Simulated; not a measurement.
A 4-atom cell of CaGaSiH started from a crystallographic database with hydrogen sites as listed was relaxed with 3 functionals in a PAW code, cell and atoms free, the symmetry of the start kept (meshes: PBE 6×6×6, r2SCAN 6×6×6, PBEsol 6×6×6). Spin-unpolarised throughout; all numbers are computed.

The PBE result:
Space group P3m1 (No. 156). a = 4.096 Å, b = 4.096 Å, c = 4.752 Å, α = 90.00°, β = 90.00°, γ = 120.00°

| atom | site | symmetry | x | y | z |
| --- | --- | --- | --- | --- | --- |
| Ca | 1b | 3m. | 0.3333 | 0.6667 | 0.9992 |
| Ga | 1a | 3m. | 0.0000 | 0.0000 | 0.5562 |
| Si | 1c | 3m. | 0.6667 | 0.3333 | 0.4337 |
| H | 1a | 3m. | 0.0000 | 0.0000 | 0.9264 |

Space group P3m1 (No. 156), trigonal; a = 4.096 Å, c = 4.752 Å in the conventional setting, 17.26 Å³ an atom. Ca has 3 H at 2.39 Å and 6 Si at 3.14–3.58 Å; Ga has 1 H at 1.76 Å and 3 Si at 2.44 Å; Si has 3 Ga at 2.44 Å and 6 Ca at 3.14–3.58 Å; H has 1 Ga at 1.76 Å and 3 Ca at 2.39 Å.

Problem. Order the functionals by the relaxed volume, smallest first.
A. PBEsol
B. r2SCAN
C. PBE

Solution. A (16.43 Å³/atom), B (17.02 Å³/atom), C (17.26 Å³/atom).

Problem. How does the cell change with PBEsol?

Solution. a = 4.059 Å, c = 4.609 Å; the volume differs by -4.8 % from PBE's. Ca has 3 H at 2.36 Å and 6 Si at 3.09–3.49 Å; Ga has 1 H at 1.75 Å and 3 Si at 2.41 Å; Si has 3 Ga at 2.41 Å and 6 Ca at 3.09–3.49 Å (further sites aren't listed).

Problem. What lattice does r2SCAN give?

Solution. a = 4.068 Å, c = 4.751 Å; the volume differs by -1.4 % from PBE's. Ca has 3 H at 2.38 Å and 6 Si at 3.14–3.56 Å; Ga has 1 H at 1.73 Å and 3 Si at 2.42 Å; Si has 3 Ga at 2.42 Å and 6 Ca at 3.14–3.56 Å (further sites aren't listed).

Problem. Held at the r2SCAN cell, what mean stress does PBE find, and does its sign point to its own minimum?

Solution. Yes. PBE +1.22 GPa, and its relaxed volume is +1.4 % from r2SCAN's. Compression counts positive, so a positive stress asks for a larger cell.

Wall times with 4 atoms in the input: PBE band structure, 18 s; PBE relaxation, 18 s; PBEsol relaxation, 31 s; r2SCAN relaxation, 48 s. They ran on 2 threads of Arm Neoverse N1. Launch command: `dft run input.yaml --threads 2 --pin off --max-ram 2211MiB --backend cpu --events-out ev --progress --plain --runs-dir out`. Each time covers all that its run computed. The hosts were shared, so the times are rough. The program was a development build.
